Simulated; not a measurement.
# SnP: a line through an energy map

Aim: follow the energy of SnP (I4mm, No. 107; 2 atoms in the cell) along one coordinate, lattice constant a (and b), with the other held at lattice constant c = 5.799 Å.

Method: DFT PBE, scalar-relativistic, plane waves, PAW.

4 further runs of the same task are left out: 4 set aside as unsound or not needed.

### 1 Starting point

It takes space group I4mm (No. 107, tetragonal). Conventional cell: a = 3.866 Å, b = 3.866 Å, c = 6.104 Å, α = 90.00°, β = 90.00°, γ = 90.00°. Sn (site symmetry 4mm) is surrounded by 5 P at 2.64 to 2.77 Å. P (site symmetry 4mm) is surrounded by 5 Sn at 2.64 to 2.77 Å.

Coordinates:

```cif
data_structure
_symmetry_space_group_name_H-M 'P 1'
_symmetry_Int_Tables_number 1
_cell_length_a 4.0973
_cell_length_b 4.0973
_cell_length_c 4.0973
_cell_angle_alpha 123.705
_cell_angle_beta 123.705
_cell_angle_gamma 83.694
_cell_volume 45.61
loop_
_atom_site_label
_atom_site_type_symbol
_atom_site_fract_x
_atom_site_fract_y
_atom_site_fract_z
_atom_site_occupancy
Sn1 Sn 0.99817 0.99817 0.00000 1
P1 P 0.42983 0.42983 0.00000 1
```

It is the result of an earlier relaxation at this level (volume 22.81 Å³/atom; gap on the mesh: none (metal)).

### 2 The scan

The energy is mapped over the lattice constants a and c of the conventional cell.

- lattice constant a (and b): 5 values from 3.750 to 3.982 Å
- lattice constant c: 5 values from 5.799 to 6.410 Å

Nothing else is relaxed (fractional coordinates fixed). Energies count from the relaxed crystal. Points are written as (first, second).

### 3 Point (3.750 Å, 5.799 Å)

input.yaml

```yaml
crystal:
  lattice:
    - [-1.8749, 1.8749, 2.8996]
    - [1.8749, -1.8749, 2.8996]
    - [1.8749, 1.8749, -2.8996]
  atoms:
    - { symbol: Sn, position: [0.998166219, 0.998166219, 0.0] }
    - { symbol: P, position: [0.429833781, 0.429833781, 0.0] }
basis:
  ecutwfc: 420
kpoints:
  mp_grid: { grid: [16, 16, 16] }
hamiltonian:
  xc: pbe
scf:
  occupations: { method: gaussian, width: 0.15 }
output:
  forces: true
  stress: true
  eigenvalues: true
```

Command:

```bash
$ dft run input.yaml --threads 1 --pin off --max-ram 2048MiB --backend cpu --events-out ev --progress --plain --runs-dir out
```

What it wrote (excerpt; [...] marks lines left out):

```text
Warning: RAYON_NUM_THREADS=1 ignored (pool sized by the plan → 1); use --threads N
[...]
Pseudopotentials: kind: paw
Pseudopotential: Sn, paw, valence charge 14, recommended cutoff 420 eV (normal), Sn.paw
Pseudopotential: P, paw, valence charge 5, recommended cutoff 420 eV (normal), P.paw
Functional definition: PBE
[...]
Crystal: 2 atoms, lattice volume = 40.771 Å³
Basis set: ecut = 420 eV, 797 PW (Γ), exchange–correlation on 54×54×54 points (8 copies of the dense FFT grid, shifted against one another)
Bands: 14, of which v1, the nominal top of the filled ones, is band 10 counted from 1 (9 counted from 0)
Symmetry: 8 space group operations
Space group: I4mm (ITA 107), of the structure as read, at distance tolerance 3.4e-5 Å
k-points: 349 of 4096 (time reversal used)
[...]
SCF iter   1: F=—  HF=-6779.803203 eV  |F-HF|=—  |Δ(HF+E_count)|=         —  Δρ=1.59e-3  dr2=6.95e-4  ethr=1.77e-3  ⟨swp⟩=5.8  Hψ=29939  notcnv=0
[...]
SCF iter   6: F=-6779.802708 eV  HF=-6779.802708 eV  |F-HF|=1.06e-8  |Δ(HF+E_count)|=   1.01e-7  Δρ=6.10e-6  dr2=1.40e-8  ethr=5.26e-10  ⟨swp⟩=8.0  Hψ=26568  notcnv=0
[...]
SCF converged after 6 iterations
Free energy (F): -6779.802708 eV
[...]
E sigma→0 (E₀):  -6779.799747 eV
Entropy (-TS):   -0.005921 eV (-2.961 meV/atom)
Fermi energy:    11.254111 eV
[...]
--- Forces (eV/Å), atoms counted from 1 ---
  atom   1  Sn    -0.00000000    -0.00000000    -0.57518838
  atom   2  P      0.00000000     0.00000000     0.57518303
[...]
--- Stress (GPa, compression-positive) ---
        8.779189       0.000000      -0.000000
        0.000000       8.779189      -0.000000
       -0.000000      -0.000000      11.675193
  P = ⅓ Tr σ = 9.7445 GPa (97.445 kbar)
--- Band table (eV; the first three rows and the last of 349) ---
  k-point 0: bands = ["-10.5085", "-10.4919", "-10.4815", "-10.4659", "-10.4659", "-2.6580", "9.5689", "9.5689", "9.8676", "9.9550", "15.6296", "15.9042", "15.9042", "16.3503"]
[...]
```

Run time: 16 s. Hardware: 1 thread of Arm Neoverse V2, shared host; peak memory 0.49 GiB.

Energy on the map's scale: 68.6 meV/atom.

### 4 Point (3.808 Å, 5.799 Å)

input.yaml: that of step 3 with these lines changed.

```diff
@@ -2,5 +2,5 @@
   lattice:
-    - [-1.8749, 1.8749, 2.8996]
-    - [1.8749, -1.8749, 2.8996]
-    - [1.8749, 1.8749, -2.8996]
+    - [-1.9039, 1.9039, 2.8996]
+    - [1.9039, -1.9039, 2.8996]
+    - [1.9039, 1.9039, -2.8996]
   atoms:
```

Command:

```bash
$ dft run input.yaml --threads 1 --pin off --max-ram 2048MiB --backend cpu --events-out ev --progress --plain --runs-dir out
```

What it wrote (excerpt; [...] marks lines left out):

```text
Warning: RAYON_NUM_THREADS=1 ignored (pool sized by the plan → 1); use --threads N
[...]
[... 4 set-up lines as earlier in the session ...]
[...]
Crystal: 2 atoms, lattice volume = 42.042 Å³
Basis set: ecut = 420 eV, 821 PW (Γ), exchange–correlation on 54×54×54 points (8 copies of the dense FFT grid, shifted against one another)
Bands: 14, of which v1, the nominal top of the filled ones, is band 10 counted from 1 (9 counted from 0)
[... 1 set-up line as earlier in the session ...]
Space group: I4mm (ITA 107), of the structure as read, at distance tolerance 3.5e-5 Å
k-points: 349 of 4096 (time reversal used)
[...]
SCF iter   1: F=—  HF=-6779.854700 eV  |F-HF|=—  |Δ(HF+E_count)|=         —  Δρ=1.59e-3  dr2=7.47e-4  ethr=1.77e-3  ⟨swp⟩=5.7  Hψ=29677  notcnv=0
[...]
SCF iter   6: F=-6779.854222 eV  HF=-6779.854222 eV  |F-HF|=2.80e-9  |Δ(HF+E_count)|=   2.14e-8  Δρ=4.06e-6  dr2=5.98e-9  ethr=5.26e-10  ⟨swp⟩=8.1  Hψ=26700  notcnv=0
[...]
SCF converged after 6 iterations
Free energy (F): -6779.854222 eV
[...]
E sigma→0 (E₀):  -6779.851037 eV
Entropy (-TS):   -0.006370 eV (-3.185 meV/atom)
Fermi energy:    10.709008 eV
[...]
--- Forces (eV/Å), atoms counted from 1 ---
  atom   1  Sn    -0.00000000    -0.00000000    -0.64999267
  atom   2  P      0.00000000     0.00000000     0.64998701
[...]
--- Stress (GPa, compression-positive) ---
        4.362587      -0.000000       0.000000
       -0.000000       4.362587      -0.000000
        0.000000      -0.000000      10.877924
  P = ⅓ Tr σ = 6.5344 GPa (65.344 kbar)
--- Band table (eV; the first three rows and the last of 349) ---
  k-point 0: bands = ["-10.9614", "-10.9471", "-10.9392", "-10.9244", "-10.9244", "-2.8693", "9.1246", "9.1866", "9.1866", "9.4213", "15.3050", "15.3050", "15.3592", "15.9827"]
[...]
```

Run time: 16 s. Hardware: 1 thread of Arm Neoverse V2, shared host; peak memory 0.5 GiB.

On the map this point reads 42.9 meV/atom.

### 5 The run at (3.866 Å, 5.799 Å)

input.yaml: that of step 4 with these lines changed.

```diff
@@ -2,5 +2,5 @@
   lattice:
-    - [-1.9039, 1.9039, 2.8996]
-    - [1.9039, -1.9039, 2.8996]
-    - [1.9039, 1.9039, -2.8996]
+    - [-1.9328946112, 1.9328946112, 2.8996]
+    - [1.9328946112, -1.9328946112, 2.8996]
+    - [1.9328946112, 1.9328946112, -2.8996]
   atoms:
```

Command:

```bash
$ dft run input.yaml --threads 1 --pin off --max-ram 2048MiB --backend cpu --events-out ev --progress --plain --runs-dir out
```

What it wrote (excerpt; [...] marks lines left out):

```text
Warning: RAYON_NUM_THREADS=1 ignored (pool sized by the plan → 1); use --threads N
[...]
[... 4 set-up lines as earlier in the session ...]
[...]
Crystal: 2 atoms, lattice volume = 43.333 Å³
Basis set: ecut = 420 eV, 869 PW (Γ), exchange–correlation on 54×54×54 points (8 copies of the dense FFT grid, shifted against one another)
Bands: 14, of which v1, the nominal top of the filled ones, is band 10 counted from 1 (9 counted from 0)
[... 2 set-up lines as earlier in the session ...]
k-points: 349 of 4096 (time reversal used)
[...]
SCF iter   1: F=—  HF=-6779.874720 eV  |F-HF|=—  |Δ(HF+E_count)|=         —  Δρ=1.61e-3  dr2=8.37e-4  ethr=1.77e-3  ⟨swp⟩=5.7  Hψ=29569  notcnv=0
[...]
SCF iter   6: F=-6779.874254 eV  HF=-6779.874254 eV  |F-HF|=3.29e-10  |Δ(HF+E_count)|=   5.11e-8  Δρ=3.43e-6  dr2=4.55e-9  ethr=5.26e-10  ⟨swp⟩=8.1  Hψ=26650  notcnv=0
[...]
SCF converged after 6 iterations
Free energy (F): -6779.874254 eV
[...]
E sigma→0 (E₀):  -6779.870928 eV
Entropy (-TS):   -0.006652 eV (-3.326 meV/atom)
Fermi energy:    10.193790 eV
[...]
--- Forces (eV/Å), atoms counted from 1 ---
  atom   1  Sn    -0.00000000    -0.00000000    -0.71511336
  atom   2  P      0.00000000     0.00000000     0.71510834
[...]
--- Stress (GPa, compression-positive) ---
        0.743528      -0.000000       0.000000
       -0.000000       0.743528      -0.000000
        0.000000      -0.000000      10.085845
  P = ⅓ Tr σ = 3.8576 GPa (38.576 kbar)
--- Band table (eV; the first three rows and the last of 349) ---
  k-point 0: bands = ["-11.3991", "-11.3876", "-11.3815", "-11.3666", "-11.3666", "-3.0747", "8.4157", "8.8228", "8.8228", "8.9088", "14.7220", "14.7220", "15.0994", "15.6331"]
[...]
```

Wall time 16 s (1 thread of Arm Neoverse V2, shared host); peak memory 0.51 GiB.

That is 32.8 meV/atom from the zero.

### 6 Point (3.924 Å, 5.799 Å)

input.yaml: that of step 5 with these lines changed.

```diff
@@ -2,5 +2,5 @@
   lattice:
-    - [-1.9328946112, 1.9328946112, 2.8996]
-    - [1.9328946112, -1.9328946112, 2.8996]
-    - [1.9328946112, 1.9328946112, -2.8996]
+    - [-1.9619, 1.9619, 2.8996]
+    - [1.9619, -1.9619, 2.8996]
+    - [1.9619, 1.9619, -2.8996]
   atoms:
```

Command:

```bash
$ dft run input.yaml --threads 1 --pin off --max-ram 2048MiB --backend cpu --events-out ev --progress --plain --runs-dir out
```

What it wrote (excerpt; [...] marks lines left out):

```text
Warning: RAYON_NUM_THREADS=1 ignored (pool sized by the plan → 1); use --threads N
[...]
[... 4 set-up lines as earlier in the session ...]
[...]
Crystal: 2 atoms, lattice volume = 44.643 Å³
Basis set: ecut = 420 eV, 901 PW (Γ), exchange–correlation on 54×54×54 points (8 copies of the dense FFT grid, shifted against one another)
Bands: 14, of which v1, the nominal top of the filled ones, is band 10 counted from 1 (9 counted from 0)
[... 2 set-up lines as earlier in the session ...]
k-points: 349 of 4096 (time reversal used)
[...]
SCF iter   1: F=—  HF=-6779.868364 eV  |F-HF|=—  |Δ(HF+E_count)|=         —  Δρ=1.60e-3  dr2=9.37e-4  ethr=1.77e-3  ⟨swp⟩=5.7  Hψ=29562  notcnv=0
[...]
SCF iter   6: F=-6779.867850 eV  HF=-6779.867850 eV  |F-HF|=1.89e-9  |Δ(HF+E_count)|=   1.39e-7  Δρ=5.30e-6  dr2=1.09e-8  ethr=5.26e-10  ⟨swp⟩=8.1  Hψ=25228  notcnv=0
[...]
SCF converged after 6 iterations
Free energy (F): -6779.867850 eV
[...]
E sigma→0 (E₀):  -6779.864339 eV
Entropy (-TS):   -0.007021 eV (-3.510 meV/atom)
Fermi energy:    9.708561 eV
[...]
--- Forces (eV/Å), atoms counted from 1 ---
  atom   1  Sn    -0.00000000    -0.00000000    -0.77364141
  atom   2  P      0.00000000    -0.00000000     0.77362837
[...]
--- Stress (GPa, compression-positive) ---
       -2.195324       0.000000      -0.000000
        0.000000      -2.195324       0.000000
       -0.000000      -0.000000       9.277638
  P = ⅓ Tr σ = 1.6290 GPa (16.290 kbar)
--- Band table (eV; the first three rows and the last of 349) ---
  k-point 0: bands = ["-11.8223", "-11.8138", "-11.8089", "-11.7932", "-11.7932", "-3.2750", "7.7419", "8.4134", "8.4762", "8.4762", "14.1538", "14.1538", "14.8490", "15.3002"]
[...]
```

Run time: 17 s. Hardware: 1 thread of Arm Neoverse V2, shared host; peak memory 0.51 GiB.

On the map this point reads 36.0 meV/atom.

### 7 Changed: occupations.method cold, occupations.width 0.2

input.yaml: that of step 6 with these lines changed.

```diff
@@ -15,6 +15,6 @@
 scf:
-  occupations: { method: gaussian, width: 0.15 }
+  occupations: { method: cold, width: 0.2 }
 output:
   forces: true
+  eigenvalues: true
   stress: true
-  eigenvalues: true
```

Command:

```bash
$ dft run input.yaml --threads 1 --pin off --max-ram 2048MiB --backend cpu --events-out ev --progress --plain --runs-dir out
```

What it wrote (excerpt; [...] marks lines left out):

```text
Warning: RAYON_NUM_THREADS=1 ignored (pool sized by the plan → 1); use --threads N
[...]
[... 4 set-up lines as earlier in the session ...]
[...]
Crystal: 2 atoms, lattice volume = 44.643 Å³
Basis set: ecut = 420 eV, 901 PW (Γ), exchange–correlation on 54×54×54 points (8 copies of the dense FFT grid, shifted against one another)
Bands: 14, of which v1, the nominal top of the filled ones, is band 10 counted from 1 (9 counted from 0)
[... 2 set-up lines as earlier in the session ...]
k-points: 349 of 4096 (time reversal used)
[...]
SCF converged after 6 iterations
Stability not checked: this state was not tested for a lower state beside it, because cold or Methfessel-Paxton smearing, or corrected tetrahedra, fill the levels in a way that the test cannot read (fill_not_monotonic; see scf.lower_state_search)
Free energy (F): -6779.864025 eV
[...]
E sigma→0 (E₀):  -6779.864377 eV
Entropy (-TS):   0.001058 eV (0.529 meV/atom)
Fermi energy:    9.703039 eV
[...]
--- Forces (eV/Å), atoms counted from 1 ---
  atom   1  Sn    -0.00000000    -0.00000000    -0.76331142
  atom   2  P      0.00000000     0.00000000     0.76330340
[...]
--- Stress (GPa, compression-positive) ---
       -2.278760       0.000000      -0.000000
        0.000000      -2.278760      -0.000000
       -0.000000       0.000000       9.387565
  P = ⅓ Tr σ = 1.6100 GPa (16.100 kbar)
--- Band table (eV; the first three rows and the last of 349) ---
  k-point 0: bands = ["-11.8224", "-11.8147", "-11.8097", "-11.7935", "-11.7935", "-3.2747", "7.7421", "8.4152", "8.4760", "8.4760", "14.1542", "14.1542", "14.8493", "15.2996"]
[...]
```

It took 17 s on 1 thread of Arm Neoverse V2, shared host; peak memory 0.5 GiB.

```tsv
run	ending	energy change	pressure (GPa)	gap (eV)	force (eV/Å)	cycles	time
step 6	converged	0	1.6	0.00	0.77	6	17 s
variant	converged	0.0 meV/atom (σ→0)	1.6	0.00	0.76	6	17 s
```

Changing the smearing leaves the energy as it was (0.0 meV/atom).

### 8 Point (3.982 Å, 5.799 Å)

input.yaml: that of step 6 with these lines changed.

```diff
@@ -2,5 +2,5 @@
   lattice:
-    - [-1.9619, 1.9619, 2.8996]
-    - [1.9619, -1.9619, 2.8996]
-    - [1.9619, 1.9619, -2.8996]
+    - [-1.9909, 1.9909, 2.8996]
+    - [1.9909, -1.9909, 2.8996]
+    - [1.9909, 1.9909, -2.8996]
   atoms:
```

Command:

```bash
$ dft run input.yaml --threads 1 --pin off --max-ram 2048MiB --backend cpu --events-out ev --progress --plain --runs-dir out
```

What it wrote (excerpt; [...] marks lines left out):

```text
Warning: RAYON_NUM_THREADS=1 ignored (pool sized by the plan → 1); use --threads N
[...]
[... 4 set-up lines as earlier in the session ...]
[...]
Crystal: 2 atoms, lattice volume = 45.972 Å³
Basis set: ecut = 420 eV, 909 PW (Γ), exchange–correlation on 60×60×60 points (8 copies of the dense FFT grid, shifted against one another)
Bands: 14, of which v1, the nominal top of the filled ones, is band 10 counted from 1 (9 counted from 0)
[... 1 set-up line as earlier in the session ...]
Space group: I4mm (ITA 107), of the structure as read, at distance tolerance 3.6e-5 Å
k-points: 349 of 4096 (time reversal used)
[...]
SCF iter   1: F=—  HF=-6779.840087 eV  |F-HF|=—  |Δ(HF+E_count)|=         —  Δρ=1.56e-3  dr2=1.03e-3  ethr=1.77e-3  ⟨swp⟩=5.7  Hψ=29512  notcnv=0
[...]
SCF iter   6: F=-6779.839532 eV  HF=-6779.839532 eV  |F-HF|=7.91e-9  |Δ(HF+E_count)|=   1.99e-7  Δρ=7.61e-6  dr2=2.17e-8  ethr=5.26e-10  ⟨swp⟩=7.9  Hψ=25142  notcnv=0
[...]
SCF converged after 6 iterations
Free energy (F): -6779.839532 eV
[...]
E sigma→0 (E₀):  -6779.835497 eV
Entropy (-TS):   -0.008070 eV (-4.035 meV/atom)
Fermi energy:    9.253406 eV
[...]
--- Forces (eV/Å), atoms counted from 1 ---
  atom   1  Sn    -0.00000000     0.00000000    -0.83027831
  atom   2  P      0.00000000     0.00000000     0.83027195
[...]
--- Stress (GPa, compression-positive) ---
       -4.529158       0.000000      -0.000000
        0.000000      -4.529158       0.000000
       -0.000000      -0.000000       8.401550
  P = ⅓ Tr σ = -0.2189 GPa (-2.189 kbar)
--- Band table (eV; the first three rows and the last of 349) ---
  k-point 0: bands = ["-12.2315", "-12.2258", "-12.2217", "-12.2050", "-12.2050", "-3.4707", "7.1017", "7.9346", "8.1459", "8.1459", "13.6000", "13.6000", "14.6069", "14.9836"]
[...]
```

Run time: 17 s. Hardware: 1 thread of Arm Neoverse V2, shared host; peak memory 0.52 GiB.

That is 50.2 meV/atom from the zero.

### 9 What came out

| lattice constant a (and b) (Å) | step | energy (meV/atom) | slope (meV/atom per Å) | pressure (GPa) | largest force on an atom (eV/Å) |
| --- | --- | --- | --- | --- | --- |
| 3.750 | 3 | 68.6 | −596 | 9.7 | 0.57 |
| 3.808 | 4 | 42.9 | −301 | 6.5 | 0.65 |
| 3.866 | 5 | 32.8 | −52 | 3.9 | 0.71 |
| 3.924 | 6 | 36.0 | 156 | 1.6 | 0.77 |
| 3.982 | 8 | 50.2 | 326 | −0.2 | 0.83 |

Energies count from the relaxed crystal. Slopes come from the forces (and the stress, where the cell changes), not from differences of energies.

```tsv
run	outcome
step 7, run with occupations.method cold, occupations.width 0.2 (against step 6)	0.0 meV/atom
```

Along the line the energy is lowest at 3.866 Å, 32.8 meV/atom from the zero. A fit to energies and slopes at the lowest point and its two neighbours puts the minimum at 3.8794 Å, with a curvature of about 3800 meV/atom per Å². The highest point computed, at 3.750 Å, lies 35.8 meV/atom above the lowest. This is one cut through a surface in two coordinates; the map's lowest point lies off it.
